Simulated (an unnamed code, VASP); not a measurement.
**Cross-check of BAs between VASP and the unnamed code**

One calculation is typed for both programs; each brings its own data sets. How far apart do they land? The cell is taken from a series of runs on this material, whose earlier steps may have relaxed, scaled, displaced or heated it; both programs get it as it stands.

Calculated with the unnamed code; plane waves, with VASP 6.6.1 beside it; r2SCAN, spin-orbit coupling.

**1. The structure**

It takes space group I-4m2 (No. 119, tetragonal). The conventional cell has a = 3.449 Å, b = 3.449 Å, c = 4.738 Å, α = 90.00°, β = 90.00°, γ = 90.00°. B has 4 As at 2.09 Å nearest. Nearest to As lie 4 B at 2.09 Å. Farther neighbours are not listed.

Coordinates:

```cif
data_structure
_symmetry_space_group_name_H-M 'I-4m2'
_symmetry_Int_Tables_number 119
_cell_length_a 3.4493
_cell_length_b 3.4493
_cell_length_c 4.7382
_cell_angle_alpha 90.000
_cell_angle_beta 90.000
_cell_angle_gamma 90.000
_cell_volume 56.37
loop_
_atom_site_label
_atom_site_type_symbol
_atom_site_symmetry_multiplicity
_atom_site_Wyckoff_symbol
_atom_site_fract_x
_atom_site_fract_y
_atom_site_fract_z
_atom_site_occupancy
B1 B 2 a 0.00000 0.00000 0.00000 1
As1 As 2 d 0.50000 0.00000 0.25000 1
```

**2. VASP: single point, r2SCAN, spin-orbit coupling**

With cell and atoms fixed, the geometry can't cause a difference; cores, projectors, grids and the points listed under the comparison can.

Lines of VASP's logs that name or quote its potential files are left out.

The input, INCAR:

```
SYSTEM = BAs
PREC = Accurate
ENCUT = 550
EDIFF = 1E-06
NELM = 200
ISMEAR = 0
SIGMA = 0.02
LREAL = .FALSE.
ALGO = Normal
METAGGA = R2SCAN
LASPH = .TRUE.
LNONCOLLINEAR = .TRUE.
MAGMOM = 0 0 0 0 0 0
NBANDS = 20
GGA_COMPAT = .FALSE.
LSORBIT = .TRUE.
LORBIT = 11
LWAVE = .FALSE.
LCHARG = .FALSE.
ISIF = 2
EFERMI = MIDGAP
LMIXTAU = .TRUE.
```

The input, POSCAR:

```
BAs
1.0
    0.0000000000      2.4390381528      2.3691124825
    2.4390381528      0.0000000000      2.3691124825
    2.4390381528      2.4390381528      0.0000000000
B As
1 1
Direct
    0.0000000000      0.0000000000      0.0000000000
    0.7500000000      0.7500000000      0.7500000000
```

The input, KPOINTS:

```
Automatic mesh
0
Gamma
8 8 8
0 0 0
```

PAW data sets: B and As (PBE family, release 64).

Command:

```
mpirun -np 1 vasp_ncl
```

Numbers of over 12 decimals in the logs are rounded to 6 here.

What it wrote:

```text
[banner, memory and clock lines left out]
running    1 mpi-ranks, on    1 nodes
 distrk:  each k-point on    1 cores,    1 groups
 distr:  one band on    1 cores,    1 groups

 POSCAR found type information on POSCAR B As
 POSCAR found :  2 types and       2 ions
|                                                                             |
|               ----> ADVICE to this user running VASP <----                  |
|                                                                             |
|     You enforced a specific xc type in the INCAR file but a different       |
|     [... a line on the potential file left out ...]
|     I HOPE YOU KNOW WHAT YOU ARE DOING!                                     |
|                                                                             |

 LDA part: xc-table for (None), standard interpolation
 POSCAR, INCAR and KPOINTS ok, starting setup
 FFT: planning ... GRIDC
 FFT: planning ... GRID_SOFT
 FFT: planning ... GRID
 WAVECAR not read
 entering main loop
       N       E                     dE             d eps       ncg     rms          rms(c)
DAV:   1     0.787438098854E+01    0.78744E+01   -0.34998E+03  3480   0.759E+02
DAV:   2    -0.223427724416E+02   -0.30217E+02   -0.27709E+02  4756   0.138E+02
DAV:   3    -0.238003101939E+02   -0.14575E+01   -0.14400E+01  4308   0.261E+01
DAV:   4    -0.238068910669E+02   -0.65809E-02   -0.65787E-02  4116   0.199E+00
DAV:   5    -0.238069058035E+02   -0.14737E-04   -0.14736E-04  4076   0.105E-01    0.475E+00
DAV:   6    -0.221831163350E+02    0.16238E+01   -0.40496E-01  3708   0.555E+00    0.273E+00
DAV:   7    -0.220317121066E+02    0.15140E+00   -0.13333E-01  3576   0.358E+00    0.815E-01
DAV:   8    -0.220255352715E+02    0.61768E-02   -0.15711E-01  3512   0.345E+00    0.407E-01
DAV:   9    -0.222102599899E+02   -0.18472E+00   -0.18995E-02  3972   0.122E+00    0.163E-01
DAV:  10    -0.222243668452E+02   -0.14107E-01   -0.20534E-03  3804   0.383E-01    0.139E-01
DAV:  11    -0.222431888674E+02   -0.18822E-01   -0.23907E-03  3644   0.539E-01    0.494E-02
DAV:  12    -0.222453184851E+02   -0.21296E-02   -0.21052E-03  3896   0.429E-01    0.185E-02
DAV:  13    -0.222453807950E+02   -0.62310E-04   -0.58525E-05  3880   0.699E-02    0.994E-03
DAV:  14    -0.222453820930E+02   -0.12980E-05   -0.20847E-05  3816   0.426E-02    0.488E-03
DAV:  15    -0.222453971526E+02   -0.15060E-04   -0.52555E-06  3724   0.245E-02    0.240E-03
DAV:  16    -0.222453980336E+02   -0.88105E-06   -0.24469E-07  2856   0.559E-03
   1 F= -.22245398E+02 E0= -.22245398E+02  d E =0.000000E+00  mag=    -0.0000     0.0000     0.0000
```

From OUTCAR (step 2):

```text
ion  position               nearest neighbor table
   1  0.000  0.000  0.000-   2 2.09   2 2.09   2 2.09   2 2.09
   2  0.750  0.750  0.750-   1 2.09   1 2.09   1 2.09   1 2.09

  LATTYP: Found a body centered tetragonal cell.
 ALAT       =     3.4493208348
 C/A-ratio  =     1.3736689603

 Subroutine GETGRP returns: Found  8 space group operations
 (whereof  8 operations were pure point group operations)

The static configuration has the point symmetry D_2d.

 Found     87 irreducible k-points:

   k-points           NKPTS =     87   k-points in BZ     NKDIM =     87   number of bands    NBANDS=     20

   dimension x,y,z NGX =    28 NGY =   28 NGZ =   28
   dimension x,y,z NGXF=    56 NGYF=   56 NGZF=   56

   ENCUT  =  550.0 eV  40.42 Ry    6.36 a.u.   6.50  6.50  6.60*2*pi/ulx,y,z

   NELECT =       8.0000    total number of electrons

 k-points in reciprocal lattice and weights: Automatic mesh
   0.00000000  0.00000000  0.00000000       0.002
   0.12500000  0.00000000  0.00000000       0.008
  -0.12500000  0.00000000  0.00000000       0.008
   0.25000000  0.00000000  0.00000000       0.008
  -0.25000000  0.00000000  0.00000000       0.008
   0.37500000  0.00000000  0.00000000       0.008
  -0.37500000  0.00000000  0.00000000       0.008
   0.50000000  0.00000000  0.00000000       0.008
   0.12500000  0.12500000  0.00000000       0.004
[...]
-0.37500000  0.12500000  0.50000000       0.008
  -0.25000000  0.25000000  0.50000000       0.004

 average (electrostatic) potential at core
       1 -28.5734       2 -53.6521

 E-fermi :   6.3370

 k-point     1 :       0.0000    0.0000    0.0000
  band No.  band energies     occupation
    ...
      4       5.4558      1.00000
      5       5.6262      1.00000
      6       5.6262      1.00000
      7       5.8653      1.00000
      8       5.8653      1.00000
      9       8.8867      0.00000
     10       8.8867      0.00000
     11       9.1182      0.00000
     12       9.1182      0.00000
     13       9.2012      0.00000
    ...

 k-point     2 :       0.1250    0.0000    0.0000
  band No.  band energies     occupation
    ...
      4       3.6116      1.00000
      5       5.0758      1.00000
      6       5.0800      1.00000
      7       5.3313      1.00000
      8       5.3376      1.00000
      9       9.1191      0.00000
     10       9.1553      0.00000
     11       9.5937      0.00000
     12       9.6292      0.00000
     13       9.7501      0.00000
    ...

 k-point     3 :      -0.1250    0.0000    0.0000
  band No.  band energies     occupation
    ...
      4       3.6116      1.00000
      5       5.0758      1.00000
      6       5.0800      1.00000
      7       5.3313      1.00000
      8       5.3376      1.00000
      9       9.1191      0.00000
     10       9.1553      0.00000
     11       9.5937      0.00000
     12       9.6292      0.00000
     13       9.7501      0.00000
    ...

  Total       -1.0126054     -1.0126054      0.0460889      0.0000000      0.0000000     -0.0000000
  in kB      -57.5569772    -57.5569772      2.6197166      0.0000000      0.0000000     -0.0000000
  external PRESSURE =     -37.4980793 kB  Pullay stress =       0.0000000 kB

  energy-cutoff  :      550.00
  volume of cell :       28.19
      direct lattice vectors                 reciprocal lattice vectors
     0.000000000  2.439038153  2.369112482    -0.204998843  0.204998843  0.211049498
     2.439038153  0.000000000  2.369112482     0.204998843 -0.204998843  0.211049498
     2.439038153  2.439038153  0.000000000     0.204998843  0.204998843 -0.211049498

 POSITION                                       TOTAL-FORCE (eV/Angst)
 -----------------------------------------------------------------------------------
      0.00000      0.00000      0.00000         0.000000      0.000000     -0.000000
      3.65856      3.65856      3.55367        -0.000000     -0.000000      0.000000
 -----------------------------------------------------------------------------------
    total drift:                                0.000000      0.000000      0.000000

  FREE ENERGIE OF THE ION-ELECTRON SYSTEM (eV)
  ---------------------------------------------------
  free  energy   TOTEN  =       -22.2453980336 eV

  energy  without entropy=      -22.2453980336  energy(sigma->0) =      -22.24539803

 Spin-Orbit-Coupling matrix elements
 Ion:    1  E_soc:     -0.0000088
 Ion:    2  E_soc:     -0.0204795

 total charge
# of ion       s       p       d       tot
------------------------------------------
    1        0.664   1.128   0.000   1.792
    2        1.173   1.669   0.086   2.928
--------------------------------------------------
tot          1.836   2.798   0.086   4.720

 magnetization (x)
# of ion       s       p       d       tot
------------------------------------------
    1        0.000  -0.000   0.000   0.000
    2       -0.000  -0.000  -0.000  -0.000
--------------------------------------------------
tot          0.000  -0.000  -0.000   0.000

 magnetization (y)
# of ion       s       p       d       tot
------------------------------------------
    1       -0.000   0.000   0.000  -0.000
    2        0.000   0.000   0.000   0.000
--------------------------------------------------
tot         -0.000   0.000   0.000  -0.000

 magnetization (z)
# of ion       s       p       d       tot
------------------------------------------
    1        0.000   0.000   0.000   0.000
    2        0.000   0.000  -0.000   0.000
--------------------------------------------------
tot          0.000   0.000  -0.000   0.000

[... 3 further parts left out ...]
```

The run ends at a pressure of -3.75 GPa.

**3. The unnamed code: single point, r2SCAN, spin-orbit coupling**

The unnamed code runs on its PAW fully relativistic soft_1 files.

The same cell, functional, mesh and smearing now go to the unnamed code, which takes its cutoff from its data sets.

The input, input.yaml:

```yaml
crystal:
  lattice:
    - [0.0, 2.4390381528, 2.3691124825]
    - [2.4390381528, 0.0, 2.3691124825]
    - [2.4390381528, 2.4390381528, 0.0]
  atoms:
    - { symbol: B, position: [0.0, 0.0, 0.0] }
    - { symbol: As, position: [0.75, 0.75, 0.75] }
kpoints:
  mp_grid: { grid: [8, 8, 8] }
hamiltonian:
  xc: r2scan
  pseudopotentials: { kind: paw_fr, paw: { folder: soft_1 } }
scf:
  occupations: { method: gaussian, width: 0.02 }
output:
  forces: true
  stress: true
  eigenvalues: true
magnetization:
  noncollinear: true
  spin_orbit: true
```

Command:

```
dft run input.yaml --threads 4 --pin off --max-ram 9216MiB --backend cpu --events-out ev --progress --plain --runs-dir out
```

What it wrote:

```text
Engine: dft, x86_64-unknown-linux-gnu
Pseudopotentials: kind: paw_fr
Pseudopotential: B, paw, valence charge 3, recommended cutoff 500 eV (meta_gga), soft_1/B.paw
Pseudopotential: As, paw, valence charge 15, recommended cutoff 500 eV (meta_gga), soft_1/As.paw
Functional definition: r2SCAN
  parameter k0 = 0.174
  parameter k1 = 0.065
  parameter a1 = 4.9479
  exchange = r2scan_x(k0 = k0, k1 = k1, a1 = a1)
  correlation = r2scan_c
non-collinear run that drives no moment, with spin-orbit: no starting moment large enough to seed its density (crystal.atoms[].spin), no starting occupations that ask for one, no magnetisation constraint and no magnetic field, so the semilocal B_xc is pinned to zero
Crystal: 2 atoms, lattice volume = 28.187 Å³
Basis set: ecut = 500 eV, 725 PW (Γ), exchange–correlation on 100×100×108 points (64 copies of the dense FFT grid, shifted against one another)
Bands: 26, of which v1, the nominal top of the filled ones, is band 18 counted from 1 (17 counted from 0)
Symmetry: 8 space group operations + 8 with time reversal
Magnetic group: BNS 119.316 (UNI 976), of the structure as read, at distance tolerance 3.0e-5 Å
k-points: 59 of 512 (time reversal used)
Projection manifold: j_resolved (fully-relativistic pseudo-atomic orbitals)
Non-local potential: B, projectors of the file, resolved by j, l = 0: 2, l = 1: 4, l = 2: 2
Non-local potential: As, projectors of the file, resolved by j, l = 0: 2, l = 1: 4, l = 2: 6, l = 3: 2
PAW form: soft (Blöchl's): semilocal exchange-correlation on the pseudo side does not see the compensation charge
PAW frozen core: B, regenerated for the run's functional (the file was generated under x = pbe(κ = 0.804, μ = 0.219515), c = pbe(β = 0.066725))
PAW frozen core: As, regenerated for the run's functional (the file was generated under x = pbe(κ = 0.804, μ = 0.219515), c = pbe(β = 0.066725))
PAW one-centre angular grid: B, 302 points (default); XC on 224 Gauss nodes
PAW one-centre angular grid: As, 590 points (default); XC on 315 of its mesh's 2695 points in the sphere
Initial density: superposition of atomic densities (chi_scale 0.1, normalization cell, long waves kept (reshape's long-wave potential 0.00 eV rms))
Initial wavefunctions: pseudopotential atomic-orbital guess
Functional: x = r2scan, c = r2scan; τ floored in thin density (d = 2e-4 eV/Å³)
SCF iter   1: F=—  HF=-5018.595149 eV  |F-HF|=—  |Δ(HF+E_count)|=         —  Δρ=6.59e-2  dr2=1.50e0  dr2_τ=3.82e-2  dr2_m=0.00e0 (ungated)  ethr=3.10e-3  |M|=0.00e0 ∫|m|=0.00e0 μB  |m|>n=0.0e0 m-floor=0.0e0 τ_xc=0.0e0  β_m=0.30  ⟨swp⟩=7.1  Hψ=8342  notcnv=0
preconditioner: auto → none  [insulator: Δε(μ)=1.277 eV  Ē_g=12.949 eV  σ=0.020 eV  W_gap=1.00  n_scr=8 (ndim 8)  ℏωp=19.8 eV  f_vac=0.000  D(μ)=0.00/eV (n_scr^D=0)  ε∞_Penn≈3.3]
SCF iter   2: F=—  HF=-5018.342472 eV  |F-HF|=—  |Δ(HF+E_count)|=   2.53e-1  Δρ=3.62e-2  dr2=3.53e-1  dr2_τ=8.63e-4  dr2_m=0.00e0 (ungated)  ethr=3.10e-3  |M|=0.00e0 ∫|m|=0.00e0 μB  |m|>n=0.0e0 m-floor=0.0e0 τ_xc=0.0e0  β_m=0.43  ⟨swp⟩=2.1  Hψ=2445  notcnv=0  defer=182
SCF iter   3: F=—  HF=-5018.320750 eV  |F-HF|=—  |Δ(HF+E_count)|=   2.17e-2  Δρ=1.20e-2  dr2=2.75e-2  dr2_τ=2.81e-4  dr2_m=0.00e0 (ungated)  ethr=1.96e-3  |M|=0.00e0 ∫|m|=0.00e0 μB  |m|>n=0.0e0 m-floor=0.0e0 τ_xc=0.0e0  β_m=0.54  ⟨swp⟩=2.3  Hψ=1936  notcnv=0  defer=182
SCF iter   4: F=—  HF=-5018.322378 eV  |F-HF|=—  |Δ(HF+E_count)|=   1.63e-3  Δρ=1.98e-3  dr2=8.14e-4  dr2_τ=4.20e-6  dr2_m=0.00e0 (ungated)  ethr=1.53e-4  |M|=0.00e0 ∫|m|=0.00e0 μB  |m|>n=0.0e0 m-floor=0.0e0 τ_xc=0.0e0  β_m=0.52  ⟨swp⟩=3.2  Hψ=2153  notcnv=0  defer=182
SCF iter   5: F=—  HF=-5018.322259 eV  |F-HF|=—  |Δ(HF+E_count)|=   1.19e-4  Δρ=6.67e-4  dr2=7.13e-5  dr2_τ=4.19e-7  dr2_m=0.00e0 (ungated)  ethr=4.52e-6  |M|=0.00e0 ∫|m|=0.00e0 μB  |m|>n=0.0e0 m-floor=0.0e0 τ_xc=0.0e0  β_m=0.71  ⟨swp⟩=2.0  Hψ=2704  notcnv=0  defer=182
SCF iter   6: F=—  HF=-5018.322285 eV  |F-HF|=—  |Δ(HF+E_count)|=   2.57e-5  Δρ=1.66e-4  dr2=9.92e-6  dr2_τ=9.40e-8  dr2_m=0.00e0 (ungated)  ethr=3.96e-7  |M|=0.00e0 ∫|m|=0.00e0 μB  |m|>n=0.0e0 m-floor=0.0e0 τ_xc=0.0e0  β_m=0.74  ⟨swp⟩=2.0  Hψ=2006  notcnv=0  defer=182
SCF iter   7: F=—  HF=-5018.322282 eV  |F-HF|=—  |Δ(HF+E_count)|=   2.97e-6  Δρ=2.85e-5  dr2=2.26e-7  dr2_τ=2.97e-10  dr2_m=0.00e0 (ungated)  ethr=5.51e-8  |M|=0.00e0 ∫|m|=0.00e0 μB  |m|>n=0.0e0 m-floor=0.0e0 τ_xc=0.0e0  β_m=0.87  ⟨swp⟩=2.0  Hψ=1724  notcnv=0  defer=182
SCF iter   8: F=-5018.322282 eV  HF=-5018.322282 eV  |F-HF|=1.43e-10  |Δ(HF+E_count)|=   3.15e-8  Δρ=1.12e-6  dr2=1.89e-10  dr2_τ=9.67e-12  dr2_m=0.00e0 (ungated)  ethr=5.56e-10  |M|=0.00e0 ∫|m|=0.00e0 μB  |m|>n=0.0e0 m-floor=0.0e0 τ_xc=0.0e0  ⟨swp⟩=9.9  Hψ=7183  notcnv=0
SCF 1 converged in 8 iterations: F = -5018.322282 eV  dr2 = 1.89e-10
  greatest PAW one-centre occupation: 0.999 electrons in one spin orbital (limit 2), on the As atom at site 1 (counted from 0), in its partial waves of l = 2
SCF converged after 8 iterations
Magnetization: |M| = 0.0000 μB,  M = (+0.0000, +0.0000, +0.0000) μB
Absolute magnetization: 0.0000 μB (∫|m|)
  site 0: m = (+0.0000, +0.0000, +0.0000) μB, |m| = 0.0000 μB  (R = 0.86 Å)
  site 1: m = (+0.0000, +0.0000, +0.0000) μB, |m| = 0.0000 μB  (R = 0.86 Å)
Free energy (F): -5018.322282 eV
Harris-Foulkes:  -5018.322282 eV  (|F-HF|=1.43e-10)
Internal energy: -5018.322282 eV  (E = F + TS)
E sigma→0 (E₀):  -5018.322282 eV
Fermi energy:    10.775239 eV
--- Per-component energies (eV) ---
  E_band       = -238.219834
  E_kinetic    = 145.100176
  E_local      = -1984.377385  (includes V_loc(G=0)·N_el)
  E_nonlocal   = -384.102620
  E_hartree    = 1113.316190
  E_xc         = -97.846185
  E_vxc        = -119.607190  (∫ρ·V_xc dr)
  E_paw        = -2102.388411  (= ΣΔE_a)
  E_vpaw       = -127.833876  (= ΣTr[D̂ρ^β])
  E_aug_tail   = 0.000018  (compensation charges beyond the density's cutoff)
  E_vtau       = 5.968208  (kinetic-family band-sum trace: ∫τ·v_τ [+ j·A + Jᵃ·Aᵃ] dr)
  E_ewald      = -1706.565116
  E_core_change = -1.458948  (= ΣΔE_core)
  E_smearing   = -0.000000  (= −TS)
  E_closure    = -0.000000  (closes the sum)
  Σ components = -5018.322282   (vs F -5018.322282, Δ=0.00e0)
--- Forces (eV/Å), atoms counted from 1 ---
  atom   1  B      0.00000000     0.00000000     0.00000000
  atom   2  As     0.00000000     0.00000000     0.00000000
  max |Σ_I F_I| component: 4.71e-16 eV/Å
--- Stress (GPa, compression-positive) ---
       -6.034346      -0.000000      -0.000000
       -0.000000      -6.034346      -0.000000
       -0.000000      -0.000000      -0.004665
  P = ⅓ Tr σ = -4.0245 GPa (-40.245 kbar)
--- Band table (eV; the first three rows and the last of 59) ---
  k-point 0: bands = [... 14 lower, 10.0653, 10.0653, 10.3041, 10.3041, 13.3198, 13.3198, 13.5507, 13.5507, ... 4 higher]
  k-point 1: bands = [... 14 lower, 9.5135, 9.5178, 9.7690, 9.7754, 13.5511, 13.5862, 14.0288, 14.0628, ... 4 higher]
  k-point 2: bands = [... 14 lower, 8.7549, 8.7553, 9.0600, 9.0607, 13.2213, 13.2313, 14.8797, 14.8834, ... 4 higher]
  k-point 58: bands = [... 14 lower, 5.6784, 5.6784, 5.8072, 5.8072, 11.5165, 11.5165, 11.5708, 11.5708, ... 4 higher]
```

The job ended after 11 s (4 threads of Intel Xeon at 2.50GHz (Skylake/Cascade Lake), shared host; peak memory 0.59 GiB).

In the SCF lines HF is the Harris–Foulkes energy and dr2 the Hartree energy of the density residual, in eV; the loop may stop once dr2 is under the threshold and the program's other checks hold. Hψ counts applications of the Hamiltonian.

The run ends at a pressure of -4.02 GPa.

**4. Side by side**

Known differences besides the potentials themselves: spin-orbit coupling enters by fully relativistic files in the unnamed code and inside the spheres in VASP; VASP keeps PBE cores, the unnamed code makes them for the functional; the data sets hold 18 valence electrons in the unnamed code (on its PAW fully relativistic soft_1 files) and 8 in VASP; the cutoff is 500 eV in the unnamed code and 550 eV in VASP. Total energies have different zeros and are not compared.

Compared:

```csv
quantity,unnamed code,VASP,difference
pressure (GPa),-4.02,-3.75,-0.27
gap on the k mesh (eV),0.943,0.943,-0.001
```

A gap on the mesh is an upper bound, since the band edges may lie between its points.

**5. Summary of results**

| Property | Result |
| --- | --- |
| difference in gap on the k mesh (single point, r2SCAN, spin-orbit coupling) | -6.6e-4 eV |

The difference in gap on the k mesh is -6.6e-4 eV (single point, r2SCAN, spin-orbit coupling), within the 0.08 eV picked in this series as the mark of a large difference. The data sets hold unlike numbers of valence electrons (18 in the unnamed code and 8 in VASP), so part of the differences may come from the potentials. How closely two codes agree says nothing of how well the functional describes the real material.

[Lines on the potential files, build, host, timing and source positions are cut from VASP's logs without a mark.]

[Logs are printed without paths, hosts, clocks, repeated set-up lines and the standing remarks that a program may print on its own settings, such as how far it seeks lower states.]

[Hosts, paths, dates, database ids (printed as entryN), source tags and the programs' standing remarks are cut or masked in the printed files.]

[VASP runs that did not converge can be left out without a line of their own.]
